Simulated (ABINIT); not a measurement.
Crystal: MgTl.

```
CELL_PARAMETERS angstrom
3.62800 0.00000 0.00000
0.00000 3.62800 0.00000
0.00000 0.00000 3.62800
ATOMIC_POSITIONS crystal
Tl 0.50000 0.50000 0.50000
Mg 0.00000 0.00000 0.00000
```

| Item | Value |
| --- | --- |
| Program | ABINIT 10.8.3 (patched build) |
| Task | relaxation of cell and atoms |
| Functional | LDA |
| Potentials or basis | PseudoDojo NC SR LDA v0.4.1 standard |
| Cutoff | 1143 eV |
| k mesh | 5 × 5 × 5 |
| Occupations | fermi-dirac, width 0.05 eV |
| Spin | no spin polarisation |

At the start: pressure -1.8 GPa; volume 23.88 Å³/atom.

Question: Where does the relaxation end?

Answer: Over 5 steps the energy falls by 6.2 meV/atom and the volume is 22.85 Å³/atom (-4.3 %); space group Pm-3m (No. 221, to 0.05 Å).

The path:
```tsv
step	energy change (eV)	largest force (eV/Å)	pressure (GPa)	volume (Å³)
1	0.0000	0.0000	-1.84	47.75
2	-0.0029	0.0000	-1.62	47.49
3	-0.0123	0.0000	0.11	45.59
4	-0.0123	0.0000	-0.01	45.70
5	-0.0123	0.0000	0.00	45.70
```

Final structure:
```
CELL_PARAMETERS angstrom
3.57515 0.00000 0.00000
0.00000 3.57515 0.00000
0.00000 0.00000 3.57515
ATOMIC_POSITIONS crystal
Tl 0.50000 0.50000 0.50000
Mg 0.00000 0.00000 0.00000
```

A run of the LDA cell relaxation behind this (2 atoms in its input) took 78 s of wall time on one thread of Arm Neoverse V2. The command was `abinit run.abi > log 2>&1`. The host was shared, so the time is rough.
